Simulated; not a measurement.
# Calculated 39K NMR of the central transition for K2Pb3C3O9F2

Cell: a computed structure from the Materials Project (it need not be an observed phase), taken as it stands.

Space group P6_3/mmc (No. 194); a = 5.3761, c = 23.6209 Å, γ = 120.00°.

| site | Wyckoff | site symmetry | x | y | z |
| --- | --- | --- | --- | --- | --- |
| K | 4f | 3m. | 0.3333 | 0.6667 | 0.8468 |
| Pb5 | 2c | -6m2 | 0.6667 | 0.3333 | 0.7500 |
| Pb7 | 4f | 3m. | 0.6667 | 0.3333 | 0.9519 |
| C11 | 4e | 3m. | 0.0000 | 0.0000 | 0.9348 |
| C15 | 2b | -6m2 | 0.0000 | 0.0000 | 0.7500 |
| O17 | 12k | .m. | 0.7200 | 0.8600 | 0.9351 |
| O29 | 6h | mm2 | 0.7202 | 0.8601 | 0.7500 |
| F | 4f | 3m. | 0.6667 | 0.3333 | 0.8542 |

One atom of each set is listed.

Method: Kohn–Sham DFT, r2SCAN, plane waves and PAW, scalar-relativistic, 500 eV cutoff, Γ-centred 5×5×1 k-points, Fermi–Dirac smearing 0.02 eV.

39K has I = 3/2 and Q = 60.30 mb (Pyykkö 2018); at 14.1 T its Larmor frequency is ν₀ = 28.0 MHz. Only the quadrupole interaction is simulated: positions count from each site's isotropic chemical shift, and J coupling is left out, as are shift anisotropy and dipolar coupling, which fast spinning averages.

Question: Give C_Q, η, the quadrupolar product P_Q = |C_Q|(1 + η²/3)^½, the second-order isotropic shift and the breadth of the pattern (fast magic-angle spinning) for each K site.

Answer: 

| site | first shell | C_Q (MHz) | η | P_Q (MHz) | δ_QIS (ppm) | breadth (kHz) |
| --- | --- | --- | --- | --- | --- | --- |
| K | 6 O at 2.76–2.91 Å, 3 F at 3.11 Å | -2.97 | 0.00 | 2.97 | -281 | 16.9 |

δ_QIS = −(ν_Q²/30ν₀²)[I(I+1) − 3/4](1 + η²/3) × 10⁶ ppm with ν_Q = 3|C_Q|/[2I(2I−1)]; it falls as 1/B₀² in ppm, and the breadth as 1/B₀ in kHz.

The broadest static pattern spans 41 kHz. The table holds for spinning faster than that; slower spinning leaves sidebands.

An axis of threefold or higher order runs through K, so V_zz lies along it and η is zero.

At this cell the principal stresses reach 5 GPa in size with r2SCAN, which can matter for small gradients. The largest force is 0.8 eV/Å, so the atoms aren't at the calculated equilibrium and relaxing them would move these values.

Hardware: 1 thread of Arm Neoverse V1 (aarch64; 8 cores open to the job, memory cap 3.0 GiB, no GPU), a shared host with a load of 0.8 a core. Wall time 2.1 min, CPU time 2.1 min, peak memory 2.3 GiB.
